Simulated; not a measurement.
# Field gradients of Zr3N4 from run to run

Cell of run 1: an entry of the Crystallography Open Database (COD), atoms as given.

Space group I-43d (No. 220); a = 6.7400 Å.

```csv
site,Wyckoff,site symmetry,x,y,z
Zr,12a,-4..,0.3750,0.0000,0.2500
N,16c,.3.,0.0630,0.0630,0.0630
```

One atom of each set is listed; the run and its k-mesh use a cell of 14 atoms with edges of 5.84, 5.84, 5.84 Å.

Relaxed positions (PBE, cell held):

Zr (0.3750, 0.0000, 0.2500)
N (0.0687, 0.0687, 0.0687)

All runs are DFT with the program (plane waves and PAW, scalar-relativistic unless spin–orbit coupling is named, Γ-centred meshes, Fermi–Dirac smearing where given) in this cell.

Run 1: PBE, atoms as given; 420 eV, 6×6×6 k-points, smearing 0.02 eV.
Run 2: PBE, atoms relaxed; 420 eV, 6×6×6 k-points, smearing 0.02 eV.
Run 3: r2SCAN, at the relaxed atoms; 500 eV, 6×6×6 k-points, smearing 0.02 eV.
Run 4: PBE, gradients read without the response of the cores, at the relaxed atoms; 420 eV, 6×6×6 k-points, smearing 0.02 eV.

```
run   Zr V_zz (η)   N V_zz (η)
  1  14.01 (0.00)  0.89 (0.00)
  2             ?            ?
  3  10.11 (0.00)  0.61 (0.00)
  4   9.92 (0.00)  0.59 (0.00)
```

V_zz in 10²¹ V/m².

Problem. Estimate the row of run 2.

Solution. Zr: 9.98 (0.00); N: 0.57 (0.00). It lies nearest to run 4, from whose tensors on these sites it differs by 0.06 at most (largest principal value of the difference, on Zr). Taken one at a time, the positions of the atoms (as given or relaxed) move the tensors on these sites by up to 4.03 (largest principal value of the change, on Zr), the functional (r2SCAN with its higher cutoff) by 0.12 (Zr), the response of the cores by 0.06 (Zr).

Without spin–orbit coupling (the program notes it for Zr) the gradients can shift by some per cent, and by up to a factor of two, as the program warns. In runs 1, 2, 4 the gap is small for the k-mesh or the smearing, and small gradients can still move by 0.1 × 10²¹ V/m² or more. In run 1 the atoms aren't at the calculated equilibrium (largest force 0.32 eV/Å). The cell isn't the equilibrium one in run 1 (calculated pressure 8 GPa), and the entry's cell may itself be off.

Cost: 4 timed runs behind this (inputs of 14 atoms) took 9.4 to 23 s of wall time each, on one thread of Intel Xeon 6975P-C (Granite Rapids). Launch command: `dft run input.yaml --threads 1 --pin off --max-ram 2560MiB --backend cpu --events-out ev --progress --plain --runs-dir out`. The hosts were shared, and the program was a development build.
